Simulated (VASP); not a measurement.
Write the native input for VASP 6.6.1 that does the following.

| Item | Value |
| --- | --- |
| Task | single point |
| Functional | PBE |
| Potentials or basis | VASP PAW PBE potentials, release 64 (Mo_sv) |
| Cutoff | 520 eV |
| k mesh | 18 × 18 × 18 |
| Occupations | gaussian, width 0.1 eV |
| Spin | no spin polarisation |
| Further INCAR settings | ALGO = Normal; EDIFF = 1e-07 |

The structure of Mo lies in POSCAR:

```
Mo                                      
1.0
   -1.5322793451      1.5322793451      1.5322793451
    1.5322793451     -1.5322793451      1.5322793451
    1.5322793451      1.5322793451     -1.5322793451
  Mo            
     1
Direct
     0.0000000000000000    0.0000000000000000    0.0000000000000000
```

The cell isn't the ideal one: a relaxed cell with its volume scaled by 0.91.

These files were run (other wordings do the same):

INCAR

```
PREC = Accurate
ENCUT = 520
EDIFF = 1E-7
ISMEAR = 0
SIGMA = 0.1
LREAL = F
LASPH = T
NELM = 60
ALGO = Normal
ISIF = 2
LWAVE = F
LCHARG = F
GGA = PE
```

KPOINTS

```
Automatic mesh
0
Gamma
  18 18 18
```

Potentials or basis: VASP PAW PBE potentials, release 64 (Mo_sv).

Launch:

```sh
$ cat potpaw_PBE.64/Mo_sv/POTCAR > POTCAR
$ mpirun -np 1 vasp_std > vasp.out
```

Results of the run:

```json
{"Pressure": "30.1 GPa", "Band gap on the k mesh": "none (metal or under the smearing width)"}
```

Caveat: the pressure on the cell as given is tens of GPa.

Wall time 19 s on 1 thread of Intel(R) Xeon(R) Platinum 8259CL CPU @ 2.50GHz (Skylake/Cascade Lake), with other jobs on the host, peak memory 0.14 GiB.
